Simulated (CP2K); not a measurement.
**TaF3 under changes of volume**

One of the cells (14.843 Å³/atom); the others are scaled copies at fixed shape and fractional positions:

```
Ta F
1.0
     3.90120    0.00000    0.00000
     0.00000    3.90120    0.00000
     0.00000    0.00000    3.90120
Ta F
1 3
Direct
  0.00000 0.00000 0.00000
  0.00000 0.00000 0.50000
  0.00000 0.50000 0.00000
  0.50000 0.00000 0.00000
```

* Program: CP2K 2026.2
* Functional: PBEsol
* Potentials or basis: POTENTIAL_UZH Ta GTH-PBE-q13, F GTH-PBE-q7; TZVP-MOLOPT-PBE-GTH basis
* Density cutoff: 10204 eV
* k mesh: 7 × 7 × 7
* Occupations: fermi-dirac, width 0.05 eV
* Spin: no spin polarisation

```csv
volume (Å³/atom),energy over the lowest point (meV/atom),pressure (GPa)
13.953,202.18,30.8
14.250,149.69,26.1
14.547,105.44,21.7
14.843,69.80,17.8
15.140,?,?
15.437,17.34,10.9
15.734,0.00,8.0
```

**Question.** What does the run at 15.140 Å³/atom give?

**Answer.** Energy over the lowest point 40.38 meV/atom; pressure 14.1 GPa.

Worked out: A Birch-Murnaghan fit of order 3 (a polynomial in V^(-2/3)) to the other rows has no minimum within the range. It gives 40.41 meV/atom at 15.140 Å³/atom, against the run's 40.38, and -dE/dV = 14.0 GPa, against 14.1.

Energies are extrapolated to zero smearing.

Caveats: the potentials were made for another functional, which shifts forces and pressure; the basis of atomic orbitals isn't converged, which shifts pressures, moduli and gaps.

Run times: 7 timed runs behind this (PBEsol single point; inputs of 4 atoms) took 20 to 27 s of wall time each (median 21 s), on 2 MPI ranks of Intel Xeon Platinum 8488C (Sapphire Rapids). Launch command: `OMP_NUM_THREADS=1 mpirun -n 2 cp2k.psmp -i taf3_eos.inp -o taf3_eos.out`. The hosts were shared with other jobs, which can slow a run.
